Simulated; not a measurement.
**Run record: phonons of RbCl (Pm-3m)**

Computed with PBEsol, PAW on the program's default frozen-core files (fitted under PBE), scalar-relativistic; not a measurement.

The cell is the relaxed one with its volume scaled by 1.015.

Command line:

```sh
dft run input.yaml --threads 1 --pin off --max-ram 3072MiB --backend cpu --events-out ev --progress --plain --runs-dir out
```

Input file:

```yaml
crystal:
  lattice:
    - [3.9057239328, 0.0, 0.0]
    - [0.0, 3.9057239328, 0.0]
    - [0.0, 0.0, 3.9057239328]
  atoms:
    - { symbol: Rb, position: [0.0, 0.0, 0.0] }
    - { symbol: Cl, position: [0.5, 0.5, 0.5] }
kpoints:
  mp_grid: { grid: [6, 6, 6] }
scf:
  occupations: { method: fixed }
hamiltonian:
  xc: pbesol
  pseudopotentials: { kind: paw }
phonons:
  qmesh: [2, 2, 2]
  qpath:
    path:
      - [0.0, 0.0, 0.0]
      - [0.0, 0.5, 0.0]
      - [0.5, 0.5, 0.0]
      - [0.0, 0.0, 0.0]
      - [0.5, 0.5, 0.5]
      - [0.0, 0.5, 0.0]
      - [0.5, 0.5, 0.5]
      - [0.5, 0.5, 0.0]
    npoints: 6
  temperatures: { t_min: 0, t_max: 1000, t_step: 100 }
```

Output:

```
Warning: RAYON_NUM_THREADS=1 ignored (pool sized by the plan → 1); use --threads N
Engine: dft, aarch64-unknown-linux-gnu
Pseudopotentials: kind: paw
Pseudopotential: Rb, paw, valence charge 9, recommended cutoff 420 eV (normal), Rb.paw
Pseudopotential: Cl, paw, valence charge 7, recommended cutoff 420 eV (normal), Cl.paw
Functional definition: PBEsol
  exchange = pbesol_x
  correlation = pbesol_c
Crystal: 4 atoms, lattice volume = 119.161 Å³
Basis set: ecut = 420 eV, 2369 PW (Γ), FFT grids on a1, a2, a2+a3, exchange–correlation on 54×80×80 points (8 copies of the dense FFT grid, shifted against one another)
Bands: 20, of which v1, the nominal top of the filled ones, is band 16 counted from 1 (15 counted from 0)
Symmetry: 32 space group operations
k-points: 24 of 108
Non-local potential: Rb, projectors of the file, l = 0: 3, l = 1: 2, l = 2: 2
Non-local potential: Cl, projectors of the file, l = 0: 2, l = 1: 2, l = 2: 2
PAW form: soft (Blöchl's): semilocal exchange-correlation on the pseudo side does not see the compensation charge
PAW frozen core: Rb, regenerated for the run's functional, and the local potential with it (the file was generated under x = pbe(κ = 0.804, μ = 0.2195149727645171), c = pbe(β = 0.06672455060314922))
PAW frozen core: Cl, regenerated for the run's functional, and the local potential with it (the file was generated under x = pbe(κ = 0.804, μ = 0.2195149727645171), c = pbe(β = 0.06672455060314922))
PAW one-centre angular grid: Rb, 110 points (default); XC on 64 Gauss nodes
PAW one-centre angular grid: Cl, 110 points (default); XC on 64 Gauss nodes
Initial density: handed on by an earlier stage of this run
Initial wavefunctions: those handed on with the density
Functional: x = pbesol(κ = 0.804, μ = 0.12345679012345678), c = pbesol(β = 0.046)
SCF iter   1: F=—  HF=-8563.228076 eV  |F-HF|=—  |Δ(HF+E_count)|=         —  Δρ=8.99e-8  dr2=5.37e-12  ethr=1.95e-12  ⟨swp⟩=3.0  Hψ=1724  notcnv=0
preconditioner: auto → Resta (q_TF=auto, 2.191 Å⁻¹)  ε∞=2.9  [insulator: Δε(μ)=4.874 eV  Ē_g=12.982 eV  n_scr=18 (ndim 8)  ℏωp=18.0 eV  f_vac=0.000  ε∞_Penn≈2.9]
SCF iter   2: F=-8563.228076 eV  HF=-8563.228076 eV  |F-HF|=1.82e-12  |Δ(HF+E_count)|=    0.00e0  Δρ=3.89e-8  dr2=6.72e-13  ethr=1.00e-12  ⟨swp⟩=3.9  Hψ=1393  notcnv=0
SCF 1 converged in 2 iterations: F = -8563.228076 eV  dr2 = 6.72e-13
  greatest PAW one-centre occupation: 0.973 electrons in one spin orbital (limit 2), on the Rb atom at site 2 (counted from 0), in its partial waves of l = 0
Crystal: 2 atoms, lattice volume = 59.581 Å³
Basis set: ecut = 420 eV, 1189 PW (Γ), exchange–correlation on 54×54×54 points (8 copies of the dense FFT grid, shifted against one another)
Bands: 12, of which v1, the nominal top of the filled ones, is band 8 counted from 1 (7 counted from 0)
Symmetry: 48 space group operations
k-points: 40 of 216 (irreducible under 8 space group operations, time reversal used)
Initial density: read from a saved state, or passed on in memory by an earlier SCF of this step, an earlier step, the calling program or the single point that the run made first
Initial wavefunctions: pseudopotential atomic-orbital guess
[... 96 lines left out ...]
  E_vpaw       = -70.843441  (= ΣTr[D̂ρ^β])
  E_aug_tail   = 0.000182  (compensation charges beyond the density's cutoff)
  E_ewald      = -1732.402759
  E_core_change = 0.404206  (= ΣΔE_core)
  E_smearing   = -0.000000  (= −TS)
  E_closure    = 0.000000  (closes the sum)
  Σ components = -8563.228076   (vs F -8563.228076, Δ=0.00e0)
--- Forces (eV/Å), atoms counted from 1 ---
  atom   1  Rb     0.00000000     0.00000000     0.00000000
  atom   2  Cl    -0.00000000    -0.00000000    -0.00000000
  atom   3  Rb    -0.00000000     0.00000000     0.00000000
  atom   4  Cl    -0.00000000    -0.00000000    -0.00000000
  max |Σ_I F_I| component: 3.16e-30 eV/Å
--- Phonons: 6 displaced members + 3 references (amplitude of the first 0.0025 Å, Σ member SCF iterations 38) ---
  ASR residual: 3.803e-4 → 0.000e0 eV/Å²; symmetrization residual: 1.499e-4 eV/Å²
  largest component of a force at the reference: 2.4e-30 eV/Å
  ASR residual per site (eV/Å²): 3.80e-4 6.64e-5
  Γ frequencies (cm⁻¹): 0.00 0.00 0.00 95.46 95.46 95.46
  Unit cell's response to a homogeneous field, on a k mesh of 6×6×6: 1 representative field direction (Σ response iterations 7)
  ε∞ (high-frequency dielectric tensor):
        2.727203    -0.000000     0.000000
        0.000000     2.727203     0.000000
        0.000000     0.000000     2.727203
  ε⁰ (static dielectric tensor): not given — the deck does not say what the cell's rigid motions are, and on a molecule in a box or a wire the rigid rotations would enter the sum over the modes at Γ. For a crystal or a slab, ...
  Born effective charges Z* (e; rows j = field, columns β = displacement):
    site 0:
         1.23655    0.00000    0.00000
         0.00000    1.23655    0.00000
         0.00000    0.00000    1.23655
    site 1:
        -1.23655   -0.00000    0.00000
        -0.00000   -1.23655    0.00000
         0.00000    0.00000   -1.23655
  Z* charge neutrality: 2.549e-5 e pre-enforcement
  k-mesh period / interband length: 23.4 Å / 1.36 Å = 17.23 at k = (0.0000, 0.0000, 0.0000), direct gap 4.966 eV — 14 or more, which is no proof of convergence
  optical modes at Γ without the LO–TO term, one row a degenerate level:
      ω (cm⁻¹)  modes    IR ((D/Å)²/amu)
         95.46      3             4.2236
  optical modes at Γ + LO–TO along q̂ = [1.0000, 0.0000, 0.0000]:
      ω (cm⁻¹)  modes    IR ((D/Å)²/amu)
         95.46      2             2.8157
        166.11      1             1.4079
  optical modes at Γ + LO–TO along q̂ = [0.0000, 1.0000, 0.0000]:
      ω (cm⁻¹)  modes    IR ((D/Å)²/amu)
         95.46      2             2.8157
        166.11      1             1.4079
  optical modes at Γ + LO–TO along q̂ = [0.0000, 0.0000, 1.0000]:
      ω (cm⁻¹)  modes    IR ((D/Å)²/amu)
         95.46      2             2.8157
        166.11      1             1.4079
--- Phonons (by wavevector): 4 wavevectors in 3 supercells ---
  supercell 1 (2 cells, vectors [1, 0, 0], [0, 1, -1], [0, 0, 2] in multiples of the cell's): 2 displaced members by 0.0025 Å; free energy -8563.228076 eV; taken off its force constants: by the sum rule 2.3e-4, by the ...
  symmetry images taken by strict's conditions (phonons.symmetry_images: auto; settled by no image being taken that strict refuses)
  supercell 2 (2 cells, vectors [1, 0, 0], [0, 1, 0], [0, 0, 2] in multiples of the cell's): 2 displaced members by 0.0025 Å; free energy -8563.228076 eV; taken off its force constants: by the sum rule 1.5e-4, by the ...
  symmetry images taken by strict's conditions (phonons.symmetry_images: auto; settled by no image being taken that strict refuses)
  supercell 3 (2 cells, vectors [0, 1, -1], [-1, 1, 0], [0, 0, 2] in multiples of the cell's): 2 displaced members by 0.0025 Å; free energy -8563.228076 eV; taken off its force constants: by the sum rule 3.8e-4, by the ...
  symmetry images taken by strict's conditions (phonons.symmetry_images: auto; settled by no image being taken that strict refuses)
  q = [0.0000, 0.0000, 0.0000] (star 1, supercell 1; hermiticity 1.95e-17, symmetrization 5.74e-6): -0.00 -0.00 0.00 95.46 95.46 95.46
  q = [0.0000, 0.0000, -0.5000] (star 3, supercell 2; hermiticity 1.48e-16, symmetrization 1.04e-16): 46.87 46.87 81.68 81.68 104.29 151.68
  q = [0.0000, -0.5000, -0.5000] (star 3, supercell 1; hermiticity 1.01e-16, symmetrization 9.35e-16): 41.68 72.32 76.18 76.18 126.36 126.36
  q = [-0.5000, -0.5000, -0.5000] (star 1, supercell 3; hermiticity 1.01e-16, symmetrization 9.34e-16): 76.03 76.03 76.03 124.26 124.26 124.26
  joined force constants: q→R imaginary residual 9.19e-18
  density of states and harmonic sums: on the 16×16×16 q-mesh, interpolated from the force constants of a 2×2×2 supercell (with the dipole–dipole term)
  largest difference from the sums on the solved wave vectors: F 7.93e-2 eV, S 1.12e-4 and C_V 3.22e-5 eV/K
```

Self-consistency was reached.

Field response:

Linear response of an insulating crystal by Kohn-Sham DFT to a field and to zone-centre displacements, local fields included; Born charges neutralised; LO modes for wave vectors along x and z; Cartesian axes as in the input.

```json
{
  "Dielectric electronic (x, y, z)": "2.727, 2.727, 2.727",
  "Highest phonon with field along x": "166.1 cm⁻¹",
  "Highest phonon with field along z": "166.1 cm⁻¹",
  "Highest phonon without field": "95.46 cm⁻¹"
}
```

```tsv
atom	born charge xx (e)	born charge yy (e)	born charge zz (e)
Rb1	1.237	1.237	1.237
Cl2	-1.237	-1.237	-1.237
```

Phonons on the q mesh:

Harmonic phonons of a crystal by Kohn-Sham DFT at the given cell, standard atomic masses, acoustic sum rule imposed; negative wavenumbers are unstable modes; one row a degenerate set, branches counted upwards.

* Unstable phonons: no

| point | q a (r.l.u.) | q b (r.l.u.) | q c (r.l.u.) | branch | phonon wavenumber (cm⁻¹) | degeneracy |
| --- | --- | --- | --- | --- | --- | --- |
| Gamma | 0 | 0 | 0 | 4 | 95.5 | 3 |
| X | 0.5 | 0 | 0 | 1 | 46.9 | 2 |
| X | 0.5 | 0 | 0 | 3 | 81.7 | 2 |
| X | 0.5 | 0 | 0 | 5 | 104.3 | 1 |
| X | 0.5 | 0 | 0 | 6 | 151.7 | 1 |
| M | 0.5 | 0.5 | 0 | 1 | 41.7 | 1 |
| M | 0.5 | 0.5 | 0 | 2 | 72.3 | 1 |
| M | 0.5 | 0.5 | 0 | 3 | 76.2 | 2 |
| M | 0.5 | 0.5 | 0 | 5 | 126.4 | 2 |
| R | 0.5 | 0.5 | 0.5 | 1 | 76 | 3 |
| R | 0.5 | 0.5 | 0.5 | 4 | 124.3 | 3 |

**Zone-centre phonons**

Optical zone-centre levels upwards with Mulliken labels, activity, and the element with most of the kinetic energy.

```json
{"Point group": "m-3m"}
```

| number | phonon wavenumber (cm⁻¹) | label | infrared | raman | lead element |
| --- | --- | --- | --- | --- | --- |
| 1 | 95.5 | T1u | yes | no | Cl |

Caveats: frozen-core PAW files fitted under PBE, their cores solved anew for the functional of the run; cell scaled away from its relaxed volume; no LO-TO term at the zone centre.

It took 43 s on 1 thread of Arm Neoverse V2, with other jobs on the host, peak memory 0.43 GiB.
